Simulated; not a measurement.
**CoPdO2: symmetry broken, then relaxed**

The calculation used DFT PBEsol, scalar-relativistic, plane waves, PAW. Cutoff 420 eV, Γ-centred 12×8×6 k-points, Gaussian smearing of 0.15 eV. No spin polarisation. A magnetic state may lie lower. Energies are free energies at this smearing, counted from the undisturbed cell; pressure is positive in compression.

The starting cell (relaxed at this level; it needn't be the usual structure):

```
CELL_PARAMETERS angstrom
-1.40747 2.43780 0.00000
-4.22240 -2.43780 0.00000
1.40747 0.81260 5.87416
ATOMIC_POSITIONS crystal
Co 0.50000 0.00000 0.50000
Co 0.00000 0.50000 0.50000
Pd 0.00000 0.00000 0.00000
Pd 0.50000 0.50000 0.00000
O 0.50000 0.61257 0.33772
O 0.00000 0.11257 0.33772
O 0.50000 0.38743 0.66228
O 0.00000 0.88743 0.66228
```

The atoms are displaced (Å, in the unstrained cell):

```
atom ux uy uz
 Co1  -0.013  -0.006   0.023
 Co2   0.004   0.010  -0.017
 Pd3  -0.012  -0.031  -0.017
 Pd4   0.046  -0.003  -0.028
  O5  -0.010   0.015  -0.007
  O6  -0.011  -0.015   0.006
  O7   0.008   0.003   0.006
  O8  -0.011   0.027   0.034
```

The cell is strained by (0.0079, -0.0098, 0.0258, -0.0116, 0.2180, -0.2122) (xx, yy, zz, yz, xz, xy; engineering shear). The atoms are then relaxed in that fixed cell.

Question: How much of the energy do the atoms recover?

Answer: The disturbance cost 508.1 meV/atom, and 250.3 meV/atom remain in the strained cell. The final space group reads P-1 (tolerance 0.05 Å).

Final structure:

```xyz
8
Lattice="-1.6771 2.5632 -0.1676 -3.9970 -1.9659 -0.4461 1.9726 0.6211 6.1744" Properties=species:S:1:pos:R:3 pbc="T T T"
Co    0.1478    1.5921    3.0034
Co   -1.0122   -0.6724    2.8642
Pd   -2.0244   -1.3448    5.7283
Pd   -2.8370    0.2986   -0.3068
O    -2.3919    0.3055    1.7064
O    -1.2319    2.5700    1.8456
O    -1.3097    0.9129    3.8543
O    -2.4696   -1.3517    3.7150
```

The relaxation, step by step (energy from the first step):

```
step  ΔE (meV/atom) largest force component (eV/Å) pressure (GPa)
   1            0.0                           5.183             n/a
   2         -140.6                           3.147             n/a
   3         -254.8                           0.336             n/a
   4         -257.7                           0.059             n/a
   5         -257.8                           0.001             n/a
   6         -257.8                           0.001             n/a
```

Cost: 3 runs of about 26 core-minutes in all, on Intel Xeon Processor @ 2.50GHz (Skylake/Cascade Lake) (shared hosts).